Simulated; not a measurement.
## GdNi (Cmcm): the volume from the results

The reference geometry is a structure as deposited in COD; nothing is relaxed.

Settings: PBE, 7×7×6 k mesh, Fermi–Dirac smearing of 0.05 eV. PAW means the program on its default frozen-core files. Site moments are integrated in spheres about the atoms.

The input and its command:

```yaml
crystal:
  lattice:
    - [1.889, -5.1825, 0.0]
    - [1.889, 5.1825, 0.0]
    - [0.0, 0.0, 4.221]
  atoms:
    - { symbol: Gd, position: [0.86, 0.14, 0.25], spin: 7.0 }
    - { symbol: Gd, position: [0.14, 0.86, 0.75], spin: 7.0 }
    - { symbol: Ni, position: [0.572, 0.428, 0.25], spin: 1.5 }
    - { symbol: Ni, position: [0.428, 0.572, 0.75], spin: 1.5 }
magnetization:
  spin_polarized: true
kpoints:
  mp_grid: { grid: [7, 7, 6] }
scf:
  occupations: { method: fermi_dirac, width: 0.05 }
hamiltonian:
  xc: pbe
  pseudopotentials: { kind: paw }
output:
  forces: true
  stress: true
  eigenvalues: true
  populations: true
  write_density: true
  write_potential: true
  elf: true
  volumetric_format: npy
```

Command: `dft run input.yaml --threads 2 --pin off --max-ram 6144MiB --backend cpu --events-out ev --progress --plain --runs-dir out`

The cell is scaled evenly, and every run starts from the same moments. Some of the runs:

| V/V₀ | cell moment (μB) | largest site moment (μB) | F − F(V₀) (meV/atom) | pressure (GPa) |
| --- | --- | --- | --- | --- |
| 0.86 | 14.33 | 6.95 | 121 | 15.4 |
| 0.96 | 14.37 | 6.98 | 7 | 3.2 |
| 1.04 | 14.41 | 7.00 | 8 | -2.9 |

**Question.** Another run of the series gave cell moment (μB) = 14.36, largest site moment (μB) = 6.97, F − F(V₀) (meV/atom) = 34, pressure (GPa) = 7.3. At which V/V₀ was it made?
A. 1.1
B. 0.66
C. 0.8
D. 0.92
E. 1.25
F. 0.74

**Answer.** D. V/V₀ = 0.92.

**Question.** Another run of the series gave cell moment (μB) = 14.43, largest site moment (μB) = 7.02, F − F(V₀) (meV/atom) = 216, pressure (GPa) = -10.9. At which V/V₀ was it made?
A. 0.66
B. 0.8
C. 0.92
D. 1.25
E. 1.1
F. 0.74

**Answer.** D. V/V₀ = 1.25.

The whole series:

```tsv
V/V₀	cell moment (μB)	largest site moment (μB)	F − F(V₀) (meV/atom)	pressure (GPa)
0.66	14.30	6.84	1110	72.0
0.74	14.30	6.89	538	41.4
0.8	14.31	6.92	279	26.3
0.86	14.33	6.95	121	15.4
0.92	14.36	6.97	34	7.3
0.96	14.37	6.98	7	3.2
1	14.39	6.99	0	-0.2
1.04	14.41	7.00	8	-2.9
1.1	14.43	7.01	44	-6.2
1.25	14.43	7.02	216	-10.9
```

Without U a semilocal functional puts the f levels too near the Fermi level, which can change moments and the order of magnetic states; site and cell moments are spin moments. Under strong compression frozen cores are worth checking against an all-electron run. Spin–orbit coupling is left out although heavy atoms are present. With open f shells a run can end in a state that isn't the lowest. The magnetic state is the one that this cell and start allow. It needn't be the compound's measured order, which may need a larger cell or be absent.

Run times: 10 timed runs behind this (inputs of 4 atoms) took 28 to 58 s of wall time each (median 39 s), on 2 threads of Arm Neoverse V1. The hosts were shared with other jobs. The program was a development build.
